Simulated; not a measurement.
Input and command of a calculation (plane waves; scalar-relativistic PAW potentials unless the input names others):

```yaml
crystal:
  lattice:
    - [3.0016272859, 0.0, 0.0]
    - [0.0, 3.0016272859, 0.0]
    - [0.0, 0.0, 2.8519024094]
  atoms:
    - { symbol: Al, position: [0.0, 0.0, 0.0] }
    - { symbol: Co, position: [0.5, 0.5, 0.5] }
basis:
  ecutwfc: 420
kpoints:
  mp_grid: { grid: [22, 21, 23] }
hamiltonian:
  xc: pbe
scf:
  occupations: { method: gaussian, width: 0.15 }
  max_iter: 50
output:
  forces: true
  eigenvalues: true
  stress: true
```

```bash
dft run input.yaml --threads 1 --pin off --max-ram 2560MiB --backend cpu --events-out ev --progress --plain --runs-dir out
```

Abridged log:
```
Warning: crystal.symmetry: narrowed to the stabiliser of the k-point mesh — unitary ops 16 → 8; excluded 8 operations that carry a point of the 22×21×23 mesh (shift [0, 0, 0]) off the mesh (the run samples exactly the mesh kpoints.mp_grid names, as under crystal.symmetry.detect: false, and its converged state has the mesh's symmetry, not the crystal's; ε∞, the Born charges and the force constants of a linear response (`dielectric:` by the response, `phonons.method: dfpt`) are averaged over those of the crystal's operations that the state keeps within a tolerance, where `mesh_tensors`, `unavera ...
Pseudopotentials: kind: paw
Pseudopotential: Al, paw, valence charge 3, recommended cutoff 420 eV (normal)
Pseudopotential: Co, paw, valence charge 17, recommended cutoff 420 eV (normal)
Functional definition: PBE
Crystal: 2 atoms, lattice volume = 25.695 Å³
Basis set: ecut = 420 eV, 489 PW (Γ), exchange–correlation on 48×48×40 points (8 copies of the dense FFT grid, shifted against one another)
Bands: 14, of which v1, the nominal top of the filled ones, is band 10 counted from 1 (9 counted from 0)
Symmetry: 8 space group operations
k-points: 1584 of 10626
Initial density: superposition of atomic densities (neutral atoms: chi_scale 0, normalization atom), corrected by the library's trained network
Initial wavefunctions: pseudopotential atomic-orbital guess
Functional: x = pbe(κ = 0.804, μ = 0.21951497), c = pbe(β = 0.06672455)
SCF iter   1: F=—  HF=-5664.699705 eV  |F-HF|=—  |Δ(HF+E_count)|=         —  Δρ=5.08e-3  dr2=4.45e-3  ethr=1.77e-3  ⟨swp⟩=4.1  Hψ=101550  notcnv=0
SCF iter   2: F=—  HF=-5664.699540 eV  |F-HF|=—  |Δ(HF+E_count)|=   1.65e-4  Δρ=2.86e-3  dr2=1.58e-3  ethr=2.23e-5  ⟨swp⟩=1.3  Hψ=36570  notcnv=0
SCF iter   3: F=—  HF=-5664.699421 eV  |F-HF|=—  |Δ(HF+E_count)|=   1.19e-4  Δρ=2.88e-4  dr2=1.29e-5  ethr=7.91e-6  ⟨swp⟩=1.0  Hψ=22206  notcnv=0
SCF iter   4: F=—  HF=-5664.699422 eV  |F-HF|=—  |Δ(HF+E_count)|=   1.15e-6  Δρ=8.45e-5  dr2=3.23e-7  ethr=6.45e-8  ⟨swp⟩=2.3  Hψ=30721  notcnv=0
SCF iter   5: F=-5664.699422 eV  HF=-5664.699422 eV  |F-HF|=7.50e-8  |Δ(HF+E_count)|=   2.73e-7  Δρ=2.78e-5  dr2=5.93e-8  ethr=1.62e-9  ⟨swp⟩=2.2  Hψ=36073  notcnv=0
SCF iter   6: F=-5664.699422 eV  HF=-5664.699422 eV  |F-HF|=4.67e-9  |Δ(HF+E_count)|=   3.02e-8  Δρ=7.99e-6  dr2=6.45e-9  ethr=2.97e-10  ⟨swp⟩=2.8  Hψ=78800  notcnv=0
SCF 1 converged in 6 iterations: F = -5664.699422 eV  dr2 = 6.45e-9
SCF converged after 6 iterations
Free energy (F): -5664.699422 eV
Harris-Foulkes:  -5664.699422 eV  (|F-HF|=4.67e-9)
Internal energy: -5664.685498 eV  (E = F + TS)
E sigma→0 (E₀):  -5664.692460 eV
Entropy (-TS):   -0.013924 eV (-6.962 meV/atom)
Fermi energy:    12.710201 eV
--- Forces (eV/Å), atoms counted from 1 ---
  atom   1  Al     0.00000000     0.00000000     0.00000000
  atom   2  Co     0.00000000     0.00000000     0.00000000
--- Stress (GPa, compression-positive) ---
      -16.768477       0.000000       0.000000
        0.000000     -16.769233       0.000000
        0.000000       0.000000      -9.599097
  P = ⅓ Tr σ = -14.3789 GPa (-143.789 kbar)
```

One setting here is unusual or wrong in general: a mesh that breaks the symmetry (kpoints.mp_grid.grid: [22, 22, 22] → [22, 21, 23]). For this cell it did little harm to the result: the run converged in 6 SCF iterations (reference: 6) with an energy at zero smearing within 0.01 meV/atom of the reference's, pressure -14.38 GPa, largest force 0.000 eV/Å, no gap on the mesh. The program drops the symmetry operations that the mesh breaks, which leaves more k-points to solve, 1584 here. A reference run from the same start on usual settings converged with pressure -14.38 GPa, largest force 0.000 eV/Å, no gap on the mesh.

Time: 30 s on 1 thread of Arm Neoverse V1, on a shared host, peak memory 0.75 GiB.